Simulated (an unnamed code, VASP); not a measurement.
# Cross-check of Al22Ga12N12O33 (amorphous Al2O3 against GaN(10-10), 12.1 A) between VASP and the unnamed code

One calculation is typed for both programs; each brings its own data sets. How far apart do they land? The cell is taken from a series of runs on this material, whose earlier steps may have relaxed, scaled, displaced or heated it; both programs get it as it stands.

Program: the unnamed code. Level of theory: plane waves, with VASP 6.6.1 beside it; PBE. Results are calculated unless marked as measured.

### Step 1. Set-up

The cell holds 158 atoms: 24 Ga, 24 N, 44 Al and 66 O. Cell: a = 10.460 Å, b = 9.630 Å, c = 17.564 Å, α = 90.0°, β = 90.0°, γ = 90.0°. It derives from GaN (4 planes of wurtzite GaN(10-10)). A slab of 4 planes of wurtzite GaN(10-10) (starting lattice constant a = 3.21 A, c = 5.23 A), 10.46 x 9.63 A in plane. 110 atoms (44 Al, 66 O) packed at random between the slab and its periodic image at 3.05 g/cm^3 (a layer of 12.1 A) and pushed apart as soft spheres. Langevin MD at fixed cell with the MACE-MP-0b2 small potential (Batatia et al., arXiv:2401.00096), steps of 1.5 fs: 0.63 ps at 3000 K with the crystal held, 3000 to 1000 K in 1.8 ps with the crystal held, 1000 to 300 K in 0.9 ps with its inner planes held; soft walls kept the melt out of the crystal while it was held. Then all atoms and the cell's height relaxed. The structure's axis is c.

### Step 2. The unnamed code: single point, PBE

The unnamed code runs on its default PAW (the set named soft_2) files.

With cell and atoms fixed, the geometry can't cause a difference; cores, projectors, grids and the points listed under the comparison can.

input.yaml reads:

```yaml
crystal:
  lattice:
    - [10.46, 0.0, 0.0]
    - [0.0, 9.63, 0.0]
    - [0.0, 0.0, 17.56407]
  atoms:
    - { symbol: Ga, position: [0.99836, 0.01515, 0.25907] }
    - { symbol: "N", position: [0.07358, 0.00685, 0.03367] }
    - { symbol: Ga, position: [0.26671, 0.00984, 0.03853] }
    - { symbol: "N", position: [0.31567, 0.00037, 0.26236] }
    - { symbol: Ga, position: [0.00259, 0.1737, 0.09313] }
    - { symbol: "N", position: [0.06183, 0.1749, 0.20314] }
    - { symbol: Ga, position: [0.25191, 0.16814, 0.209] }
    - { symbol: "N", position: [0.30851, 0.17349, 0.1001] }
    - { symbol: Ga, position: [0.01927, 0.34888, 0.25897] }
    - { symbol: "N", position: [0.0581, 0.34216, 0.04971] }
    - { symbol: Ga, position: [0.23746, 0.3431, 0.05253] }
    - { symbol: "N", position: [0.32112, 0.33686, 0.25525] }
    - { symbol: Ga, position: [0.9936, 0.50504, 0.09715] }
    - { symbol: "N", position: [0.06239, 0.51508, 0.20177] }
    - { symbol: Ga, position: [0.25136, 0.50493, 0.20849] }
    - { symbol: "N", position: [0.30714, 0.51043, 0.10316] }
    - { symbol: Ga, position: [0.99693, 0.6801, 0.25021] }
    - { symbol: "N", position: [0.04901, 0.67406, 0.04191] }
    - { symbol: Ga, position: [0.23674, 0.6745, 0.05153] }
    - { symbol: "N", position: [0.30369, 0.66924, 0.26635] }
    - { symbol: Ga, position: [0.99875, 0.84515, 0.09274] }
    - { symbol: "N", position: [0.05717, 0.84993, 0.20129] }
    - { symbol: Ga, position: [0.24692, 0.83857, 0.21092] }
    - { symbol: "N", position: [0.30529, 0.84234, 0.10309] }
    - { symbol: Ga, position: [0.5011, 0.0024, 0.25993] }
    - { symbol: "N", position: [0.54942, 0.01225, 0.05344] }
    - { symbol: Ga, position: [0.73299, 0.00929, 0.04915] }
    - { symbol: "N", position: [0.811, 0.00179, 0.26126] }
    - { symbol: Ga, position: [0.49441, 0.17609, 0.10676] }
    - { symbol: "N", position: [0.56588, 0.17115, 0.21] }
    - { symbol: Ga, position: [0.75354, 0.17109, 0.20914] }
    - { symbol: "N", position: [0.80964, 0.17026, 0.10053] }
    - { symbol: Ga, position: [0.50624, 0.33103, 0.26912] }
    - { symbol: "N", position: [0.55132, 0.34301, 0.05502] }
    - { symbol: Ga, position: [0.74105, 0.34219, 0.05552] }
    - { symbol: "N", position: [0.83062, 0.3335, 0.26515] }
    - { symbol: Ga, position: [0.49441, 0.5048, 0.11402] }
    - { symbol: "N", position: [0.56283, 0.5019, 0.21901] }
    - { symbol: Ga, position: [0.75126, 0.49806, 0.21529] }
    - { symbol: "N", position: [0.80522, 0.50132, 0.11126] }
    - { symbol: Ga, position: [0.49093, 0.66916, 0.26791] }
    - { symbol: "N", position: [0.55414, 0.67104, 0.06396] }
    - { symbol: Ga, position: [0.7387, 0.66997, 0.0615] }
    - { symbol: "N", position: [0.81089, 0.66979, 0.26211] }
    - { symbol: Ga, position: [0.4924, 0.84305, 0.10693] }
    - { symbol: "N", position: [0.55953, 0.83212, 0.21223] }
    - { symbol: Ga, position: [0.74734, 0.83787, 0.20692] }
    - { symbol: "N", position: [0.80712, 0.84496, 0.09976] }
    - { symbol: Al, position: [0.0803, 0.76701, 0.71193] }
    - { symbol: Al, position: [0.63843, 0.90626, 0.59224] }
    - { symbol: Al, position: [0.99901, 0.49217, 0.64089] }
    - { symbol: Al, position: [0.19906, 0.42323, 0.87241] }
    - { symbol: Al, position: [0.82704, 0.64123, 0.77085] }
    - { symbol: Al, position: [0.06986, 0.16036, 0.43207] }
    - { symbol: Al, position: [0.80381, 0.1924, 0.89742] }
    - { symbol: Al, position: [0.7408, 0.50342, 0.89335] }
    - { symbol: Al, position: [0.55933, 0.1468, 0.4178] }
    - { symbol: Al, position: [0.98982, 0.8353, 0.41021] }
    - { symbol: Al, position: [0.95131, 0.28951, 0.76843] }
    - { symbol: Al, position: [0.06555, 0.44343, 0.452] }
    - { symbol: Al, position: [0.22611, 0.62477, 0.36382] }
    - { symbol: Al, position: [0.75897, 0.97823, 0.36334] }
    - { symbol: Al, position: [0.4382, 0.27968, 0.80575] }
    - { symbol: Al, position: [0.49607, 0.55682, 0.43819] }
    - { symbol: Al, position: [0.96614, 0.64773, 0.93635] }
    - { symbol: Al, position: [0.17379, 0.72238, 0.53592] }
    - { symbol: Al, position: [0.91711, 0.99277, 0.68819] }
    - { symbol: Al, position: [0.85236, 0.91973, 0.83571] }
    - { symbol: Al, position: [0.54333, 0.60071, 0.60421] }
    - { symbol: Al, position: [0.31447, 0.99858, 0.82943] }
    - { symbol: Al, position: [0.27396, 0.48372, 0.6234] }
    - { symbol: Al, position: [0.60697, 0.06566, 0.74035] }
    - { symbol: Al, position: [0.23027, 0.72481, 0.87465] }
    - { symbol: Al, position: [0.04449, 0.96888, 0.93103] }
    - { symbol: Al, position: [0.34974, 0.9654, 0.65199] }
    - { symbol: Al, position: [0.78945, 0.45204, 0.50978] }
    - { symbol: Al, position: [0.752, 0.65834, 0.36225] }
    - { symbol: Al, position: [0.79368, 0.32107, 0.36874] }
    - { symbol: Al, position: [0.28622, 0.02761, 0.37089] }
    - { symbol: Al, position: [0.17784, 0.20728, 0.70833] }
    - { symbol: Al, position: [0.27436, 0.32469, 0.36124] }
    - { symbol: Al, position: [0.35526, 0.60734, 0.7607] }
    - { symbol: Al, position: [0.56687, 0.33187, 0.56495] }
    - { symbol: Al, position: [0.57012, 0.81371, 0.83403] }
    - { symbol: Al, position: [0.12362, 0.99239, 0.55589] }
    - { symbol: Al, position: [0.4986, 0.67824, 0.96351] }
    - { symbol: Al, position: [0.70536, 0.37762, 0.72808] }
    - { symbol: Al, position: [0.41445, 0.83706, 0.48946] }
    - { symbol: Al, position: [0.53168, 0.03042, 0.93954] }
    - { symbol: Al, position: [0.82755, 0.127, 0.52693] }
    - { symbol: Al, position: [0.31544, 0.2168, 0.5253] }
    - { symbol: Al, position: [0.48172, 0.36707, 0.95784] }
    - { symbol: O, position: [0.16639, 0.17097, 0.34747] }
    - { symbol: O, position: [0.74513, 0.28494, 0.54592] }
    - { symbol: O, position: [0.42767, 0.7192, 0.82446] }
    - { symbol: O, position: [0.802, 0.50375, 0.41] }
    - { symbol: O, position: [0.14983, 0.37655, 0.6633] }
    - { symbol: O, position: [0.58123, 0.65503, 0.36709] }
    - { symbol: O, position: [0.25416, 0.11893, 0.62001] }
    - { symbol: O, position: [0.06276, 0.84136, 0.49916] }
    - { symbol: O, position: [0.34701, 0.44084, 0.80744] }
    - { symbol: O, position: [0.1787, 0.90251, 0.87612] }
    - { symbol: O, position: [0.30527, 0.37232, 0.95194] }
    - { symbol: O, position: [0.49722, 0.19379, 0.51186] }
    - { symbol: O, position: [0.77133, 0.02632, 0.75198] }
    - { symbol: O, position: [0.93801, 0.82926, 0.91586] }
    - { symbol: O, position: [0.89839, 0.56159, 0.85136] }
    - { symbol: O, position: [0.81679, 0.81355, 0.40365] }
    - { symbol: O, position: [0.51491, 0.99019, 0.81797] }
    - { symbol: O, position: [0.437, 0.65874, 0.51648] }
    - { symbol: O, position: [0.79679, 0.28065, 0.80963] }
    - { symbol: O, position: [0.01467, 0.14549, 0.71309] }
    - { symbol: O, position: [0.93838, 0.08195, 0.87988] }
    - { symbol: O, position: [0.6889, 0.52585, 0.7872] }
    - { symbol: O, position: [0.94656, 0.64118, 0.69567] }
    - { symbol: O, position: [0.755, 0.11474, 0.43297] }
    - { symbol: O, position: [0.09381, 0.32592, 0.81649] }
    - { symbol: O, position: [0.56983, 0.24709, 0.74118] }
    - { symbol: O, position: [0.39823, 0.58925, 0.6658] }
    - { symbol: O, position: [0.55571, 0.92511, 0.50592] }
    - { symbol: O, position: [0.94998, 0.30103, 0.41802] }
    - { symbol: O, position: [0.78994, 0.00225, 0.60046] }
    - { symbol: O, position: [0.99659, 0.11237, 0.52501] }
    - { symbol: O, position: [0.52374, 0.99187, 0.65914] }
    - { symbol: O, position: [0.77855, 0.34517, 0.95048] }
    - { symbol: O, position: [0.95157, 0.48471, 0.53917] }
    - { symbol: O, position: [0.28597, 0.91735, 0.73784] }
    - { symbol: O, position: [0.36781, 0.48827, 0.38617] }
    - { symbol: O, position: [0.99313, 0.00651, 0.3735] }
    - { symbol: O, position: [0.87747, 0.386, 0.69084] }
    - { symbol: O, position: [0.35701, 0.02913, 0.93663] }
    - { symbol: O, position: [0.6193, 0.30061, 0.36336] }
    - { symbol: O, position: [0.56871, 0.83466, 0.93337] }
    - { symbol: O, position: [0.30495, 0.17097, 0.78067] }
    - { symbol: O, position: [0.32953, 0.69945, 0.95996] }
    - { symbol: O, position: [0.80014, 0.61723, 0.96921] }
    - { symbol: O, position: [0.32401, 0.84594, 0.40448] }
    - { symbol: O, position: [0.17032, 0.59729, 0.46384] }
    - { symbol: O, position: [0.5876, 0.99692, 0.35418] }
    - { symbol: O, position: [0.61709, 0.44017, 0.64386] }
    - { symbol: O, position: [0.96276, 0.86856, 0.76411] }
    - { symbol: O, position: [0.73204, 0.78542, 0.81079] }
    - { symbol: O, position: [0.61169, 0.48945, 0.50681] }
    - { symbol: O, position: [0.15002, 0.61813, 0.61662] }
    - { symbol: O, position: [0.18772, 0.31446, 0.47375] }
    - { symbol: O, position: [0.56354, 0.52001, 0.9246] }
    - { symbol: O, position: [0.29259, 0.85849, 0.57005] }
    - { symbol: O, position: [0.05832, 0.90592, 0.63941] }
    - { symbol: O, position: [0.12767, 0.44925, 0.34836] }
    - { symbol: O, position: [0.64739, 0.73542, 0.62256] }
    - { symbol: O, position: [0.22532, 0.06407, 0.47753] }
    - { symbol: O, position: [0.51276, 0.23103, 0.8938] }
    - { symbol: O, position: [0.37984, 0.37146, 0.57595] }
    - { symbol: O, position: [0.06805, 0.7206, 0.3471] }
    - { symbol: O, position: [0.3965, 0.17587, 0.3816] }
    - { symbol: O, position: [0.19612, 0.67253, 0.77281] }
    - { symbol: O, position: [0.13008, 0.5823, 0.90655] }
    - { symbol: O, position: [0.70994, 0.05632, 0.936] }
kpoints:
  mp_grid: { grid: [1, 1, 1] }
hamiltonian:
  xc: pbe
scf:
  occupations: { method: fermi_dirac, width: 0.025 }
output:
  forces: true
```

Started as:

```
dft run input.yaml --threads 4 --pin off --max-ram 15872MiB --backend cpu --events-out ev --progress --plain --runs-dir out
```

Numbers of over 12 decimals in the logs are rounded to 6 here.

Output:

```text
Engine: dft, aarch64-unknown-linux-gnu
Pseudopotentials: kind: paw
Pseudopotential: Ga, paw, valence charge 13, recommended cutoff 420 eV (normal), Ga.paw
Pseudopotential: N, paw, valence charge 5, recommended cutoff 420 eV (normal), N.paw
Pseudopotential: Al, paw, valence charge 3, recommended cutoff 420 eV (normal), Al.paw
Pseudopotential: O, paw, valence charge 6, recommended cutoff 420 eV (normal), O.paw
Functional definition: PBE
  parameter kappa = 0.804
  parameter beta = 0.066725
  exchange = pbe_x(kappa = kappa, mu = beta*pi^2/3)
  correlation = pbe_c(beta = beta)
Crystal: 158 atoms, lattice volume = 1769.225 Å³
Basis set: ecut = 420 eV, 34637 PW (Γ), exchange–correlation on 144×144×240 points (8 copies of the dense FFT grid, shifted against one another)
Bands: 638, of which v1, the nominal top of the filled ones, is band 480 counted from 1 (479 counted from 0)
Symmetry: 1 space group operations
Space group: P1 (ITA 1), of the structure as read, at distance tolerance 1.2e-4 Å
k-points: 1
Non-local potential: Ga, projectors of the file, l = 0: 2, l = 1: 2, l = 2: 3, l = 3: 1
Non-local potential: N, projectors of the file, l = 0: 2, l = 1: 2, l = 2: 1
Non-local potential: Al, projectors of the file, l = 0: 2, l = 1: 2, l = 2: 1
Non-local potential: O, projectors of the file, l = 0: 2, l = 1: 2, l = 2: 1
PAW form: soft (Blöchl's): semilocal exchange-correlation on the pseudo side does not see the compensation charge
PAW one-centre angular grid: Ga, 590 points (default); XC on 64 Gauss nodes
PAW one-centre angular grid: N, 110 points (default); XC on 64 Gauss nodes
PAW one-centre angular grid: Al, 110 points (default); XC on 64 Gauss nodes
PAW one-centre angular grid: O, 110 points (default); XC on 64 Gauss nodes
Initial density: superposition of atomic densities (neutral atoms: chi_scale 0, normalization atom), corrected by the library's trained network
Initial wavefunctions: pseudopotential atomic-orbital guess
Functional: x = pbe(κ = 0.804, μ = 0.219515), c = pbe(β = 0.066725)
SCF iter   1: F=—  HF=-161266.092629 eV  |F-HF|=—  |Δ(HF+E_count)|=         —  Δρ=3.09e-3  dr2=4.64e-1  ethr=1.77e-3  ⟨swp⟩=6.0  Hψ=2763  notcnv=0  defer=42
preconditioner: auto → Resta (q_TF=auto, 2.464 Å⁻¹)  ε∞=4.0  [insulator: Δε(μ)=1.876 eV  Ē_g=15.859 eV  σ=0.025 eV  W_gap=1.00  n_scr=434 (ndim 8)  ℏωp=27.4 eV  f_vac=0.032  D(μ)=0.00/eV (n_scr^D=0)  ε∞_Penn≈4.0]
SCF iter   2: F=—  HF=-161266.020761 eV  |F-HF|=—  |Δ(HF+E_count)|=   7.19e-2  Δρ=1.68e-3  dr2=1.15e-1  ethr=4.84e-5  ⟨swp⟩=2.0  Hψ=752  notcnv=0  defer=154
SCF iter   3: F=—  HF=-161266.003565 eV  |F-HF|=—  |Δ(HF+E_count)|=   1.72e-2  Δρ=8.07e-4  dr2=2.21e-2  ethr=1.20e-5  ⟨swp⟩=3.0  Hψ=880  notcnv=0  defer=72
automatic band count: iteration 3 solves 556 bands in place of 638: the levels show a gap, and the empty bands left out lie too high to hold charge; the band table lists the bands solved (type scf.n_extra_bands for more)
SCF iter   4: F=—  HF=-161265.999913 eV  |F-HF|=—  |Δ(HF+E_count)|=   3.65e-3  Δρ=3.26e-4  dr2=2.06e-3  ethr=2.30e-6  ⟨swp⟩=2.0  Hψ=879  notcnv=0  defer=72
SCF iter   5: F=—  HF=-161265.999997 eV  |F-HF|=—  |Δ(HF+E_count)|=   8.42e-5  Δρ=1.86e-4  dr2=6.19e-4  ethr=2.15e-7  ⟨swp⟩=3.0  Hψ=1041  notcnv=0  defer=70
SCF iter   6: F=—  HF=-161265.999958 eV  |F-HF|=—  |Δ(HF+E_count)|=   3.94e-5  Δρ=4.18e-5  dr2=3.80e-5  ethr=6.45e-8  ⟨swp⟩=2.0  Hψ=883  notcnv=0  defer=70
SCF iter   7: F=—  HF=-161266.001675 eV  |F-HF|=—  |Δ(HF+E_count)|=   1.72e-3  Δρ=2.84e-5  dr2=1.48e-5  ethr=3.96e-9  ⟨swp⟩=2.0  Hψ=966  notcnv=0  defer=70
SCF iter   8: F=—  HF=-161266.001677 eV  |F-HF|=—  |Δ(HF+E_count)|=   1.93e-6  Δρ=7.75e-6  dr2=1.57e-6  ethr=1.55e-9  ⟨swp⟩=2.0  Hψ=930  notcnv=0  defer=70
SCF iter   9: F=—  HF=-161266.001678 eV  |F-HF|=—  |Δ(HF+E_count)|=   1.11e-6  Δρ=5.19e-6  dr2=4.82e-7  ethr=1.63e-10  ⟨swp⟩=2.0  Hψ=961  notcnv=0  defer=70
SCF iter  10: F=—  HF=-161266.001678 eV  |F-HF|=—  |Δ(HF+E_count)|=   3.29e-8  Δρ=2.36e-6  dr2=1.04e-7  ethr=5.02e-11  ⟨swp⟩=2.0  Hψ=961  notcnv=0  defer=70
SCF iter  11: F=-161266.001678 eV  HF=-161266.001678 eV  |F-HF|=8.64e-9  |Δ(HF+E_count)|=   3.13e-8  Δρ=7.44e-7  dr2=1.39e-8  ethr=1.04e-11  ⟨swp⟩=4.0  Hψ=1485  notcnv=0
SCF 1 converged in 11 iterations: F = -161266.001678 eV  dr2 = 1.39e-8
  greatest PAW one-centre occupation: 0.996 electrons in one spin orbital (limit 2), on the Ga atom at site 32 (counted from 0), in its partial waves of l = 2
SCF converged after 11 iterations
Free energy (F): -161266.001678 eV
Harris-Foulkes:  -161266.001678 eV  (|F-HF|=8.64e-9)
Internal energy: -161266.001678 eV  (E = F + TS)
E sigma→0 (E₀):  -161266.001678 eV
Fermi energy:    8.402189 eV
--- Per-component energies (eV) ---
  E_band       = -1363.044282
  E_kinetic    = 18753.176164
  E_local      = -126031.709329  (includes V_loc(G=0)·N_el)
  E_nonlocal   = 14973.959849
  E_hartree    = 57404.356546
  E_xc         = -9767.062311
  E_vxc        = -10784.732252  (∫ρ·V_xc dr)
  E_paw        = -81934.896300  (= ΣΔE_a)
  E_vpaw       = -13082.606872  (= ΣTr[D̂ρ^β])
  E_aug_tail   = 0.165786  (compensation charges beyond the density's cutoff)
  E_ewald      = -34663.992084
  E_smearing   = -0.000000  (= −TS)
  E_closure    = 0.000000  (closes the sum)
  Σ components = -161266.001678   (vs F -161266.001678, Δ=0.00e0)
--- Forces (eV/Å), atoms counted from 1 ---
  atom   1  Ga    -0.10104776    -0.12022599    -0.41406488
  atom   2  N     -0.08290982     0.04172843    -0.02337149
  atom   3  Ga    -0.13128134    -0.08082165     0.59136322
  atom   4  N     -0.02978653     0.00324198     0.07952417
  atom   5  Ga     0.04639209     0.26227847    -0.09104308
  atom   6  N      0.15007692    -0.06533043     0.39404463
  atom   7  Ga    -0.08728753    -0.10179093    -0.12713514
  atom   8  N      0.06929088    -0.01416000    -0.27836678
  atom   9  Ga    -0.17625871     0.09168369    -0.58940787
  atom  10  N     -0.04674057    -0.03726498    -0.19091232
  atom  11  Ga    -0.23812930     0.03222844     0.61932805
  atom  12  N     -0.04768954    -0.11569816     0.08351954
  atom  13  Ga     0.15923847    -0.20258210    -0.02149258
  atom  14  N      0.03393995     0.01868414     0.25872634
  atom  15  Ga    -0.04313384    -0.11245027    -0.23459373
  atom  16  N      0.18701920    -0.00101168    -0.09268156
  atom  17  Ga     0.05448747    -0.01104458    -0.31497424
  atom  18  N     -0.04655533     0.02057854    -0.06526178
  atom  19  Ga    -0.05697877    -0.04800371     0.58258572
  atom  20  N      0.20081357     0.06774350     0.09728748
  atom  21  Ga     0.13594449    -0.00409331     0.06012146
  atom  22  N      0.04636355     0.04849395     0.13622254
  atom  23  Ga    -0.05711340     0.17737629    -0.17660080
  atom  24  N     -0.00381390     0.07669320    -0.19975680
[...]
atom 151  O      0.08292880    -0.01299960     0.16077794
  atom 152  O      0.03400554     0.12558653    -0.27799017
  atom 153  O      0.07284618     0.01007067     0.07638093
  atom 154  O      0.01847700     0.06859554     0.53568672
  atom 155  O      0.00156057     0.03407114     0.47118683
  atom 156  O     -0.07860018     0.01395203    -0.12002281
  atom 157  O      0.01271543     0.04413338    -0.44828050
  atom 158  O      0.11516005    -0.11439168    -0.11844280
  max |Σ_I F_I| component: 3.46e-4 eV/Å
```

The job ended after 44 s (4 threads of Arm Neoverse V1, shared host; peak memory 3 GiB).

In the SCF lines HF is the Harris–Foulkes energy and dr2 the Hartree energy of the density residual, in eV; the loop may stop once dr2 is under the threshold and the program's other checks hold. Hψ counts applications of the Hamiltonian.

(Part 1 of 2 ends here.)

[Lines on the potential files, build, host, timing and source positions are cut from VASP's logs without a mark.]

[Logs are printed without paths, hosts, clocks, repeated set-up lines and the standing remarks that a program may print on its own settings, such as how far it seeks lower states.]

[Hosts, paths, dates, database ids (printed as entryN), source tags and the programs' standing remarks are cut or masked in the printed files.]

[VASP runs that did not converge can be left out without a line of their own.]
